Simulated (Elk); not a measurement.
# LiO (P4/mmm) in Elk: further runs

Runs on LiO. Level: PBE. Tasks: single point.

All numbers are computed with Elk 11.2.3 (patched build); they aren't measurements. Logs are shortened: lines on timing, memory, paths and dates and some standing lists are left out, and cuts for length are marked.

## Step 1: The crystal as given

Symmetry: P4/mmm, No. 123, tetragonal system. Conventional cell: a = 2.672 Å, b = 2.672 Å, c = 2.132 Å, α = 90.00°, β = 90.00°, γ = 90.00°. Around O (site symmetry 4/mmm) lie 2 O at 2.13 Å and 8 Li at 2.17 Å. Around Li (site symmetry 4/mmm) lie 2 Li at 2.13 Å and 8 O at 2.17 Å.

The cell comes from a database or a generator and needn't be the stable form of this composition.

## Step 2: Single point, PBE

The input, elk.in:

```
tasks
  0

xctype
  20

rgkmax
  8.0

gmaxvr
  14.0

lmaxapw
  10

lmaxo
  10

nrmtscf
  1.5

nempty
  8

epspot
  1e-06

epsengy
  1e-05

maxscl
  120

stype
  3

swidth
  0.001837466

tforce
  .true.

sppath
  './'

avec
  5.04860365291 0.00000000000 0.00000000000
  0.00000000000 5.04860365291 0.00000000000
  0.00000000000 0.00000000000 4.02867311002

atoms
  2
  'O.in'
  1
  0.5000000000 0.5000000000 0.5000000000   0.000 0.000 0.000
  'Li.in'
  1
  0.0000000000 0.0000000000 0.0000000000   0.000 0.000 0.000

ngridk
  10 10 12
```

The input, O.in:

```
 'O'                                        : spsymb
 'oxygen'                                   : spname
  -8.00000                                  : spzn
   29165.12205                              : spmass
  0.707107E-06    1.8000    30.4661    300    : rminsp, rmt, rmaxsp, nrmt
   4                                        : nstsp
   1   0   1   2.00000  T                   : nsp, lsp, ksp, occsp, spcore
   2   0   1   2.00000  F
   2   1   1   2.00000  F
   2   1   2   2.00000  F
   1                                        : apword
    0.1500   0  F                           : apwe0, apwdm, apwve
   0                                        : nlx
   3                                        : nlorb
   0   2                                    : lorbl, lorbord
    0.1500   0  F                           : lorbe0, lorbdm, lorbve
    0.1500   1  F
   1   2                                    : lorbl, lorbord
    0.1500   0  F                           : lorbe0, lorbdm, lorbve
    0.1500   1  F
   0   2                                    : lorbl, lorbord
    0.1500   0  F                           : lorbe0, lorbdm, lorbve
   -0.8727   0  T
```

The input, Li.in:

```
 'Li'                                       : spsymb
 'lithium'                                  : spname
  -3.00000                                  : spzn
   12652.66898                              : spmass
  0.115470E-05    1.8000    55.0825    300    : rminsp, rmt, rmaxsp, nrmt
   2                                        : nstsp
   1   0   1   2.00000  F                   : nsp, lsp, ksp, occsp, spcore
   2   0   1   1.00000  F
   1                                        : apword
    0.1500   0  F                           : apwe0, apwdm, apwve
   0                                        : nlx
   3                                        : nlorb
   0   2                                    : lorbl, lorbord
    0.1500   0  F                           : lorbe0, lorbdm, lorbve
    0.1500   1  F
   1   2                                    : lorbl, lorbord
    0.1500   0  F                           : lorbe0, lorbdm, lorbve
    0.1500   1  F
   0   2                                    : lorbl, lorbord
    0.1500   0  F                           : lorbe0, lorbdm, lorbve
   -1.8784   0  T
```

Potentials or basis: APW+lo.

Started as:

```
> OMP_NUM_THREADS=2 elk
```

INFO.OUT:

```text
┌─────────────────────────┐
│ Elk code version 11.2.3 │
└─────────────────────────┘

All units are atomic (Hartree, Bohr, etc.)

┌─────────────────────────────────────────────────┐
│ Ground-state run starting from atomic densities │
└─────────────────────────────────────────────────┘

Lattice vectors :
   5.048603653       0.000000000       0.000000000
   0.000000000       5.048603653       0.000000000
   0.000000000       0.000000000       4.028673110

Reciprocal lattice vectors :
   1.244539231       0.000000000       0.000000000
   0.000000000       1.244539231       0.000000000
   0.000000000       0.000000000       1.559616562

Unit cell volume      :    102.6844270
Brillouin zone volume :    2.415655622

Muffin-tin inner radius fraction :   0.1000000000E-01

Nuclei treated as point charges

Species : 1 (O)
 parameters loaded from : O.in
 name : oxygen
 nuclear charge    :   -8.000000000
 electronic charge :    8.000000000
 atomic mass :    29165.12205
 muffin-tin radius :    1.800000000
 number of radial points in muffin-tin :    449
 inner part over the whole radius :   0.9710419873E-02
 number on inner part of muffin-tin    :    312
 approximate nuclear radius :   0.5115538663E-04
 number of mesh points to nuclear radius :    140
 atomic positions (lattice), magnetic fields (Cartesian) :
  1 :   0.00000000  0.00000000  0.00000000    0.00000000  0.00000000  0.00000000

Species : 2 (Li)
 parameters loaded from : Li.in
 name : lithium
 nuclear charge    :   -3.000000000
 electronic charge :    3.000000000
 atomic mass :    12652.66898
 muffin-tin radius :    1.800000000
 number of radial points in muffin-tin :    449
 inner part over the whole radius :   0.9897013335E-02
 number on inner part of muffin-tin    :    308
 approximate nuclear radius :   0.4000070961E-04
 number of mesh points to nuclear radius :    122
 atomic positions (lattice), magnetic fields (Cartesian) :
  1 :   0.50000000  0.50000000  0.50000000    0.00000000  0.00000000  0.00000000

Total number of atoms per unit cell :    2
Total muffin-tin volume :    48.85804895
 ratio of muffin-tin to unit cell volume :   0.4758077769

Spin treatment :
 spin-unpolarised

Number of Bravais lattice symmetries :   16
Number of crystal symmetries         :   16
Crystal has inversion symmetry
Real symmetric eigensolver will be used

k-point grid :     10    10    12
k-point offset :    0.000000000       0.000000000       0.000000000
k-point set is reduced with full crystal symmetry group
Total number of k-points :      147

Muffin-tin radius times maximum |G+k| :    8.000000000
 using average radius
Maximum |G+k| for APW functions       :    4.444444444
Maximum (1/2)|G+k|²                   :    9.876543210
Maximum |G| for potential and density :    14.00000000
Constant for pseudocharge density :    6
 order of it for each species :   13  13
 order of it for pair densities of each species (exact exchange by exxq0 0: 17) :   13  13
Radial integration step length :    1

G-vector grid sizes :     24    24    18
Number of G-vectors :     4737

Maximum angular momentum used for
 APW functions            :   10
 outer part of muffin-tin :   10
 inner part of muffin-tin :    2

Total nuclear charge    :   -11.00000000
Total core charge       :    2.000000000
Total valence charge    :    9.000000000
Total excess charge     :    0.000000000
Total electronic charge :    11.00000000

Effective Wigner radius, rₛ :    1.306194237

Number of empty states         :     16
Total number of valence states :     21
Total number of core states    :      2

Third-order local-orbitals added for an l without core states : T
Total number of local-orbitals :     17

Exchange-correlation functional :     20     0     0
 Perdew-Burke-Ernzerhof, Phys. Rev. Lett. 77, 3865 (1996)
 gradient requirement :    1
 generalised gradient approximation (GGA)

Smearing type :    3
[... 16 lines left out ...]

Energies :
 Fermi                       :    -0.38864423390128E-01
 sum of occupied eigenvalues :     -42.342110641964
 electron kinetic            :      82.931845874617
 core electron kinetic       :      58.328196917018
 Coulomb                     :     -155.39413516331
 Coulomb potential           :     -110.36178178166
 nuclear-nuclear             :     -26.051800439181
 electron-nuclear            :     -149.22095640585
 Madelung                    :     -100.21324427248
 xc potential                :     -14.912174734918
 exchange                    :     -10.116261284231
 correlation                 :    -0.35147159599269
 electron entropic           :    -0.22976744264850E-03
 total energy                :     -82.930251936362

Density of states at Fermi energy :    20.76892831
 (states/Hartree/unit cell)

Estimated indirect band gap :   0.7691285388E-03
 from k-point 106 to k-point 115
Estimated direct band gap   :   0.1337539743E-01
 at k-point 128

Charges :
 core                        :    2.000000000
 valence                     :    9.000000000
 interstitial                :    1.279662009
 muffin-tins (core leakage)
  species : 1 (O)
   atom 1                    :    7.547679092     ( -0.9510120575E-06)
  species : 2 (Li)
   atom 1                    :    2.172658899     (   0.000000000    )
 total in muffin-tins        :    9.720337991
 total calculated charge     :    11.00000194
 total charge                :    11.00000000
 error                       :   0.1944212647E-05

┌─────────────────┐
│ Loop number : 2 │
└─────────────────┘

Energies :
 Fermi                       :    -0.37419488481022E-01
 sum of occupied eigenvalues :     -42.327920382333
 electron kinetic            :      82.516313034277
 core electron kinetic       :      58.207222370713
 Coulomb                     :     -155.38461221486
 Coulomb potential           :     -110.36141236433
 nuclear-nuclear             :     -26.051800439181
 electron-nuclear            :     -149.20208667053
 Madelung                    :     -100.20390603270
 xc potential                :     -14.482821052283
 exchange                    :     -10.114800189405
 correlation                 :    -0.35149597149405
 electron entropic           :    -0.23103028616686E-03
 total energy                :     -83.334826371767

Density of states at Fermi energy :    20.86784505
 (states/Hartree/unit cell)

Estimated indirect band gap :   0.7721079885E-03
 from k-point 106 to k-point 115
Estimated direct band gap   :   0.1340327976E-01
 at k-point 128

Charges :
 core                        :    2.000000000
 valence                     :    9.000000000
 interstitial                :    1.280936743
 muffin-tins (core leakage)
  species : 1 (O)
   atom 1                    :    7.545978086     ( -0.9510071353E-06)
  species : 2 (Li)
   atom 1                    :    2.173085171     (   0.000000000    )
 total in muffin-tins        :    9.719063257
 total calculated charge     :    11.00000194
 total charge                :    11.00000000
 error                       :   0.1943981966E-05

RMS change in Kohn-Sham potential (target) :    10.01090899     (  0.1000000000E-05)
Absolute change in total energy (target)   :   0.4045744354     (  0.1000000000E-04)

[... 11 loops left out; their totals and residuals stand in TOTENERGY.OUT and RMSDVS.OUT ...]

┌──────────────────┐
│ Loop number : 14 │
└──────────────────┘

Energies :
 Fermi                       :     0.81961113242289E-01
 sum of occupied eigenvalues :     -41.125014154209
 electron kinetic            :      82.576121853035
 core electron kinetic       :      58.300962261314
 Coulomb                     :     -154.95633519455
 Coulomb potential           :     -110.33368023021
 nuclear-nuclear             :     -26.051800439181
 electron-nuclear            :     -148.35692525760
 Madelung                    :     -99.789495079446
 xc potential                :     -13.367455777032
 exchange                    :     -10.048129995203
 correlation                 :    -0.35287937037775
 electron entropic           :    -0.34342219133500E-03
 total energy                :     -82.781566129289

Density of states at Fermi energy :    30.51808198
 (states/Hartree/unit cell)

Estimated indirect band gap :   0.1754239482E-02
 from k-point 50 to k-point 46
Estimated direct band gap   :   0.8327286881E-02
 at k-point 133

Charges :
 core                        :    2.000000000
 valence                     :    9.000000000
 interstitial                :    1.333756962
 muffin-tins (core leakage)
  species : 1 (O)
   atom 1                    :    7.469869127     ( -0.9507895982E-06)
  species : 2 (Li)
   atom 1                    :    2.196373912     (   0.000000000    )
 total in muffin-tins        :    9.666243038
 total calculated charge     :    11.00000195
 total charge                :    11.00000000
 error                       :   0.1946593565E-05

RMS change in Kohn-Sham potential (target) :   0.4054548648E-06 (  0.1000000000E-05)
Absolute change in total energy (target)   :   0.5911387262E-05 (  0.1000000000E-04)

Convergence targets achieved

┌──────────────────┐
│ Loop number : 15 │
└──────────────────┘

Energies :
 Fermi                       :     0.81961092009893E-01
 sum of occupied eigenvalues :     -41.125014017048
 electron kinetic            :      82.576121787300
 core electron kinetic       :      58.300962252735
 Coulomb                     :     -154.95633513895
 Coulomb potential           :     -110.33368019245
 nuclear-nuclear             :     -26.051800439181
 electron-nuclear            :     -148.35692517796
 Madelung                    :     -99.789495042719
 xc potential                :     -13.367455611897
 exchange                    :     -10.048129958295
 correlation                 :    -0.35287937444659
 electron entropic           :    -0.34342307876547E-03
 total energy                :     -82.781566107466

Density of states at Fermi energy :    30.51816542
 (states/Hartree/unit cell)

Estimated indirect band gap :   0.1754239050E-02
 from k-point 50 to k-point 46
Estimated direct band gap   :   0.8327287091E-02
 at k-point 133

Charges :
 core                        :    2.000000000
 valence                     :    9.000000000
 interstitial                :    1.333756967
 muffin-tins (core leakage)
  species : 1 (O)
   atom 1                    :    7.469869122     ( -0.9507896190E-06)
  species : 2 (Li)
   atom 1                    :    2.196373911     (   0.000000000    )
 total in muffin-tins        :    9.666243033
 total calculated charge     :    11.00000195
 total charge                :    11.00000000
 error                       :   0.1946594086E-05

┌──────────────────────────────┐
│ Self-consistent loop stopped │
└──────────────────────────────┘

Warning : forces by one radial function for each l from d on (see nxlo)

Wrote STATE.OUT

Warning : forces can be off the total's slope at a low rgkmax or by a GGA

Forces :
 species :    1 (O)
  atom :    1
   Hellmann-Feynman          :     0.00000000    0.00000000    0.00000000
   IBS                       :     0.00000000   -0.00000000    0.00000000
   total force               :     0.00000000    0.00000000    0.00000000
   total magnitude           :     0.00000000
 species :    2 (Li)
  atom :    1
   Hellmann-Feynman          :     0.00000000    0.00000000    0.00000000
   IBS                       :    -0.00000000    0.00000000    0.00000000
   total force               :     0.00000000    0.00000000    0.00000000
   total magnitude           :     0.00000000
```

Wall time 32 s (2 threads of Arm Neoverse V1, shared host); peak memory 0.08 GiB.

Results:

```
Free energy                          : -2252.6012 eV
Band gap on the k mesh               : none (metal or under the smearing width)
Density of states at the Fermi level : 1.12 states/eV per cell
```

Levels at points of the mesh, in eV from the Fermi level:
```
           k point  band 1  band 2  band 3  band 4  band 5  band 6  band 7  band 8  band 9
(0.00, 0.00, 0.00)  -43.79  -18.35   -1.32   -1.32    1.83    8.51   14.98   18.95   18.95
(0.50, 0.00, 0.00)  -43.75  -17.82   -4.62   -0.71    2.04    9.43   14.33   15.95   25.38
(0.50, 0.50, 0.00)  -43.71  -17.02   -4.53   -4.53    2.21   11.41   14.31   14.31   24.55
(0.00, 0.00, 0.50)  -43.57  -15.96   -5.39    0.25    0.25    8.59   16.65   18.72   18.72
(0.50, 0.00, 0.50)  -43.55  -15.26   -5.06   -2.93    0.55   12.44   12.88   15.32   19.37
(0.50, 0.50, 0.50)  -43.52  -14.71   -4.18   -1.78   -1.78    9.01   10.49   10.49   24.37
```

Caveat: an odd number of electrons without spin polarisation forces a metal; a magnetic or distorted state may lie lower.

## Step 3: Single point, PBE

elk.in is that of step 2.

O.in is that of step 2.

Li.in is that of step 2.

Potentials or basis: APW+lo.

Started as:

```
> OMP_NUM_THREADS=2 elk
```

It took 24 s on 2 threads of Arm Neoverse V2, shared host; peak memory 0.08 GiB.

It converged, with:

```yaml
Free_energy: -2252.6012 eV
Band_gap_on_the_k_mesh: none (metal or under the smearing width)
Density_of_states_at_the_Fermi_level: 1.12 states/eV per cell
```

Levels at points of the mesh, in eV from the Fermi level:
```
           k point  band 1  band 2  band 3  band 4  band 5  band 6  band 7  band 8
(0.00, 0.00, 0.00)  -43.79  -18.35   -1.32   -1.32    1.83    8.51   14.98   18.95
(0.50, 0.00, 0.00)  -43.75  -17.82   -4.62   -0.71    2.04    9.43   14.33   15.95
(0.50, 0.50, 0.00)  -43.71  -17.02   -4.53   -4.53    2.21   11.41   14.31   14.31
(0.00, 0.00, 0.50)  -43.57  -15.96   -5.39    0.25    0.25    8.59   16.65   18.72
(0.50, 0.00, 0.50)  -43.55  -15.26   -5.06   -2.93    0.55   12.44   12.88   15.32
(0.50, 0.50, 0.50)  -43.52  -14.71   -4.18   -1.78   -1.78    9.01   10.49   10.49
```

Caveat: an odd number of electrons without spin polarisation forces a metal; a magnetic or distorted state may lie lower.

## Step 4: The reference run

An earlier run on the cell as given: functional PBE; potentials or basis APW+lo converged; rgkmax 10; k mesh 10 × 10 × 12; occupations fermi-dirac, width 0.05 eV; no spin polarisation.

* Band gap on the k mesh: none (metal or under the smearing width)
* Density of states at the Fermi level: 1.11 states/eV per cell
